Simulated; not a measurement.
Ti5Ge3: computed properties

Level of theory: DFT PBE, scalar-relativistic, plane waves, PAW.

Cutoff 420 eV; k points 6×6×8 on the computed 16-atom cell (Γ-centred); Gaussian smearing, width 0.10 eV; no spin polarisation.

The structure is relaxed at this level of theory with its symmetry kept. Whether it is the stable form of this composition wasn't checked.

```cif
data_structure
_symmetry_space_group_name_H-M 'P 1'
_symmetry_Int_Tables_number 1
_cell_length_a 7.5834
_cell_length_b 7.5834
_cell_length_c 5.2176
_cell_angle_alpha 90.000
_cell_angle_beta 90.000
_cell_angle_gamma 120.000
_cell_volume 259.85
loop_
_atom_site_label
_atom_site_type_symbol
_atom_site_fract_x
_atom_site_fract_y
_atom_site_fract_z
_atom_site_occupancy
Ti1 Ti 0.33333 0.66667 0.00000 1
Ti2 Ti 0.66667 0.33333 0.50000 1
Ti3 Ti 0.66667 0.33333 0.00000 1
Ti4 Ti 0.33333 0.66667 0.50000 1
Ti5 Ti 0.25055 0.00000 0.25000 1
Ti6 Ti 0.25055 0.25055 0.75000 1
Ti7 Ti 0.00000 0.25055 0.25000 1
Ti8 Ti 0.74945 0.00000 0.75000 1
Ti9 Ti 0.74945 0.74945 0.25000 1
Ti10 Ti 0.00000 0.74945 0.75000 1
Ge1 Ge 0.61051 0.00000 0.25000 1
Ge2 Ge 0.61051 0.61051 0.75000 1
Ge3 Ge 0.00000 0.61051 0.25000 1
Ge4 Ge 0.38949 0.00000 0.75000 1
Ge5 Ge 0.38949 0.38949 0.25000 1
Ge6 Ge 0.00000 0.38949 0.75000 1
```

(1) Formation energy from the elements' standard states (uncorrected)?

(2) Density of states at the Fermi level?

(3) Löwdin character within 0.5 eV of the Fermi level?

(4) Bulk modulus?

(5) Its pressure derivative?

Answers

(1) -0.701 eV/atom.

(2) 8.61 states/eV per cell.

(3) Ti 3d 92 %.

(4) 129 GPa.

(5) 4.3.

Cost: 9 runs of about 79 core-minutes in all, on Intel Xeon Processor @ 2.70GHz (shared hosts).